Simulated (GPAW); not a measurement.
NbIr, 2 atoms in the cell. The structure is tetragonal, space group P4/mmm (No. 123). The conventional cell has a = 2.850 Å, b = 2.850 Å, c = 3.861 Å, α = 90.00°, β = 90.00°, γ = 90.00°. Around Ir (site symmetry 4/mmm) lie 8 Nb at 2.79 Å and 4 Ir at 2.85 Å. Around Nb (site symmetry 4/mmm) lie 8 Ir at 2.79 Å and 4 Nb at 2.85 Å. 

| Property | Result |
| --- | --- |
| Program | GPAW 26.7.0 |
| Task | optical spectrum |
| Functional | PBEsol |
| Potentials or basis | PAW data sets generated in the run's folder for this functional |
| Cutoff | 500 eV |
| Basis | pw |
| k mesh | 8 × 8 × 6 |
| Occupations | fermi-dirac, width 0.05 eV |
| Spin | no spin polarisation |
| Eta | 0.1 eV |
| Response ecut | 50 eV |
| Scissors | 0 eV |
| Kernel | RPA |
| Maxiter | 150 |
| Response k mesh | 21 × 21 × 15 |
| Domega0 | 0.05 eV |
| Omega2 | 10 eV |
| Response bands | 34 |
| Directions | ["x", "z"] |
| Intraband | yes |

Potentials or basis: PAW data sets generated in the run's folder for this functional, pw.

Launch:

```sh
$ gpaw-setup -f PBEsol Ir Nb
$ OMP_NUM_THREADS=1 python run.py
```

Hardware: 1 thread of Arm Neoverse V1 (shared host).

Question: Estimate the wall time of this run.

Answer: Run time: 6.5 min on 1 thread of Arm Neoverse V1, on a shared host, peak memory 0.72 GiB. Counts: scf iterations 26, plane waves 812, bands 27, k points 60.
